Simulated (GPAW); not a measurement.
# TiAu (Pm-3m) in GPAW: further runs, part 2 of 2

GPAW 26.7.0. Earlier steps stand in the parts before.

### 3 Relaxation of cell and atoms, PBEsol, target pressure 2 GPa, at which the enthalpy is minimised

File run.py:

```python
from ase import Atoms
from ase.filters import FrechetCellFilter
from ase.io import write
from ase.optimize import BFGS
from ase.units import GPa
from gpaw import GPAW, PW, setup_paths

setup_paths.insert(0, '.')

atoms = Atoms(['Au', 'Ti'],
              cell=[[3.254, 0.0, 0.0],
                    [0.0, 3.254, 0.0],
                    [0.0, 0.0, 3.254]],
              scaled_positions=[[0.0, 0.0, 0.0],
                                [0.5, 0.5, 0.5]],
              pbc=True)

calc = GPAW(mode=PW(600),
            xc='PBEsol',
            kpts={'size': (8, 8, 8), 'gamma': True},
            occupations={'name': 'fermi-dirac', 'width': 0.05},
            nbands=24,
            convergence={'density': 1e-05, 'forces': 0.0001},
            maxiter=150,
            txt='gpaw.txt')
atoms.calc = calc
opt = BFGS(FrechetCellFilter(atoms, scalar_pressure=2 * GPa), trajectory='relax.traj', logfile='-')
done = opt.run(fmax=0.02, steps=60)
calc.write('gs.gpw')
write('result.traj', atoms)
print('Converged:', done)
print('Cell:', atoms.cell.cellpar().round(4))
print('Volume:', round(atoms.get_volume(), 4))
print(atoms.get_scaled_positions().round(5))
```

Potentials or basis: PAW data sets generated in the run's folder for this functional, pw.

The run is started by

```console
gpaw-setup -f PBEsol Au Ti
OMP_NUM_THREADS=1 python run.py
```

It took 54 s on 1 thread of Arm Neoverse V2, shared host; peak memory 0.21 GiB.

It converged, with:

```
Free energy                                            : -11.7084 eV
Relaxed volume                                         : 16.52 Å³/atom
Relaxed cell                                           : a = 3.209 Å, b = 3.209 Å, c = 3.209 Å, α = 90.00°, β = 90.00°, γ = 90.00°
Space group after relaxing (to 0.05 Å)                 : Pm-3m (No. 221)
Energy change on relaxing (the enthalpy is what falls) : -4.2 meV/atom
Ionic steps                                            : 4
Pressure after relaxing                                : 2.0 GPa
Band gap on the k mesh                                 : none (metal or under the smearing width)
```

Step by step:
| step | energy change (eV) | largest force (eV/Å) | pressure (GPa) | volume (Å³) |
| --- | --- | --- | --- | --- |
| 1 | 0.0000 | 0.0000 | -4.48 | 34.46 |
| 2 | -0.0096 | 0.0000 | -2.32 | 33.94 |
| 3 | -0.0076 | 0.0000 | 2.28 | 32.99 |
| 4 | -0.0085 | 0.0000 | 1.99 | 33.04 |

Final structure:
```
CELL_PARAMETERS angstrom
3.20894 0.00000 0.00000
0.00000 3.20894 0.00000
0.00000 0.00000 3.20894
ATOMIC_POSITIONS crystal
Au 0.00000 0.00000 0.00000
Ti 0.50000 0.50000 0.50000
```

Levels at points of the mesh, in eV from the Fermi level:
| k point | band 8 | band 9 | band 10 | band 11 | band 12 | band 13 | band 14 | band 15 | band 16 | band 17 |
| --- | --- | --- | --- | --- | --- | --- | --- | --- | --- | --- |
| (0.00, 0.00, 0.00) | -4.54 | -4.54 | -4.54 | 0.26 | 0.26 | 2.05 | 2.05 | 2.05 | 6.92 | 6.92 |
| (0.50, 0.00, 0.00) | -4.94 | -4.23 | -4.08 | -2.46 | -0.87 | 0.23 | 0.23 | 1.50 | 2.71 | 13.37 |
| (0.50, 0.50, 0.00) | -5.41 | -3.46 | -2.13 | -0.41 | -0.41 | 0.72 | 2.04 | 2.04 | 2.24 | 5.29 |
| (0.50, 0.50, 0.50) | -3.41 | -3.41 | -2.08 | -2.08 | -2.08 | 2.30 | 2.30 | 2.53 | 7.81 | 7.81 |

Caveat: with these Cu and Au data sets, volumes or pressures lay over 1.5 % or 2 GPa off other programs in two to four cells of ten; the real-space grid changes only in steps as the cell moves. Spin-orbit coupling is left out, which matters for the levels of Au.

### 4 Relaxation of cell and atoms, PBEsol, target pressure 5 GPa, at which the enthalpy is minimised

Edit run.py of step 3 so:

```diff
@@ -26,3 +26,3 @@
 atoms.calc = calc
-opt = BFGS(FrechetCellFilter(atoms, scalar_pressure=2 * GPa), trajectory='relax.traj', logfile='-')
+opt = BFGS(FrechetCellFilter(atoms, scalar_pressure=5 * GPa), trajectory='relax.traj', logfile='-')
 done = opt.run(fmax=0.02, steps=60)
```

The run is started by

```console
gpaw-setup -f PBEsol Au Ti
OMP_NUM_THREADS=1 python run.py
```

Run time: 55 s. Hardware: 1 thread of Arm Neoverse V2, shared host; peak memory 0.21 GiB.

Results (log left out):

| Item | Value |
| --- | --- |
| Free energy | -11.6947 eV |
| Relaxed volume | 16.25 Å³/atom |
| Relaxed cell | a = 3.191 Å, b = 3.191 Å, c = 3.191 Å, α = 90.00°, β = 90.00°, γ = 90.00° |
| Space group after relaxing (to 0.05 Å) | Pm-3m (No. 221) |
| Energy change on relaxing (the enthalpy is what falls) | +2.5 meV/atom |
| Ionic steps | 4 |
| Pressure after relaxing | 5.0 GPa |
| Band gap on the k mesh | none (metal or under the smearing width) |

Step by step:
| step | energy change (eV) | largest force (eV/Å) | pressure (GPa) | volume (Å³) |
| --- | --- | --- | --- | --- |
| 1 | 0.0000 | 0.0000 | -4.48 | 34.46 |
| 2 | -0.0116 | 0.0000 | -1.26 | 33.71 |
| 3 | 0.0085 | 0.0000 | 5.56 | 32.39 |
| 4 | 0.0049 | 0.0000 | 4.97 | 32.49 |

Final structure:
```cif
data_structure
_symmetry_space_group_name_H-M 'P 1'
_symmetry_Int_Tables_number 1
_cell_length_a 3.1910
_cell_length_b 3.1910
_cell_length_c 3.1910
_cell_angle_alpha 90.000
_cell_angle_beta 90.000
_cell_angle_gamma 90.000
_cell_volume 32.49
loop_
_atom_site_label
_atom_site_type_symbol
_atom_site_fract_x
_atom_site_fract_y
_atom_site_fract_z
_atom_site_occupancy
Au1 Au 0.00000 0.00000 0.00000 1
Ti1 Ti 0.50000 0.50000 0.50000 1
```

Levels at points of the mesh, in eV from the Fermi level:
| k point | band 8 | band 9 | band 10 | band 11 | band 12 | band 13 | band 14 | band 15 | band 16 | band 17 |
| --- | --- | --- | --- | --- | --- | --- | --- | --- | --- | --- |
| (0.00, 0.00, 0.00) | -4.60 | -4.60 | -4.60 | 0.27 | 0.27 | 2.10 | 2.10 | 2.10 | 6.99 | 6.99 |
| (0.50, 0.00, 0.00) | -5.01 | -4.28 | -4.15 | -2.46 | -0.91 | 0.23 | 0.23 | 1.52 | 2.78 | 13.55 |
| (0.50, 0.50, 0.00) | -5.50 | -3.49 | -2.14 | -0.43 | -0.43 | 0.74 | 2.09 | 2.09 | 2.29 | 5.42 |
| (0.50, 0.50, 0.50) | -3.44 | -3.44 | -2.14 | -2.14 | -2.14 | 2.35 | 2.35 | 2.61 | 7.93 | 7.93 |

Caveat: with these Cu and Au data sets, volumes or pressures lay over 1.5 % or 2 GPa off other programs in two to four cells of ten; the real-space grid changes only in steps as the cell moves. The run has no spin-orbit coupling, so splittings on Au are missing.

### 5 Summary

```tsv
cell	target pressure	gap on the mesh (eV)	pressure (GPa)
relaxed	-	none	0.1
relaxed to 2 GPa	2 GPa	none	2.0
relaxed to 5 GPa	5 GPa	none	5.0
```

Alike in all rows: task relaxation of cell and atoms; level PBEsol; potentials or basis PAW data sets generated in the run's folder for this functional, pw; no spin polarisation; k mesh 8 × 8 × 8; cutoff (eV) 600; smearing fermi-dirac 0.05 eV.

Caveats: with these Cu and Au data sets, volumes or pressures lay over 1.5 % or 2 GPa off other programs in two to four cells of ten; the real-space grid changes only in steps as the cell moves.

Absolute energies hang on the potentials; compare differences alone.
